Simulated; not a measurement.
Relaxed bulk GeSe:

Space group Pnma (No. 62). a = 11.182 Å, b = 3.877 Å, c = 4.537 Å, α = 90.00°, β = 90.00°, γ = 90.00°
| atom | site | symmetry | x | y | z |
| --- | --- | --- | --- | --- | --- |
| Ge | 4c | .m. | 0.3736 | 0.7500 | 0.6218 |
| Se | 4c | .m. | 0.1474 | 0.7500 | 0.5014 |

Miller indices refer to the conventional cell of Pnma (No. 62), a = 11.182 Å, b = 3.877 Å, c = 4.537 Å, α = 90.00°, β = 90.00°, γ = 90.00°. The bulk's gap is 0.88 eV.

The (100) slab of 6 planes, 13.9 Å thick with 15 Å of vacuum as cut; outer planes GeSe (top) and GeSe (bottom).

Theory: DFT PBE, scalar-relativistic, plane waves, PAW. Plane waves to 420 eV, a k mesh through Γ of 7×6×1 on the computed 12-atom cell and Gaussian smearing (0.05 eV); no spin polarisation. A dipole correction removes the field between periodic images along c.

The surface energy is small: either the cut is weakly bound (this functional has no dispersion correction), or the bulk reference is not the lowest structure.

Results for the relaxed slab:

* Surface energy (mean of both faces): 0.06 J/m²
* Gap of the slab on the mesh: 1.20 eV

Relaxation lowers the energy by 0.009 J/m² a face; the largest move is 0.083 Å.

```tsv
plane (bottom to top)	atoms	spacing to next, bulk (Å)	relaxed (Å)	change (%)	rumpling (Å)
1	GeSe	2.530	2.510	-0.8	0.109
2	GeSe	3.062	3.093	+1.0	0.130
3	GeSe	2.530	2.523	-0.3	0.228
4	GeSe	3.062	3.093	+1.0	0.228
5	GeSe	2.530	2.510	-0.8	0.130
6	GeSe				0.109
```

An odd mesh misses points on the zone edge, so a gap read on it can be too wide.

Cost: 4 runs of about 26 core-minutes in all, on Arm Neoverse V1 (shared hosts).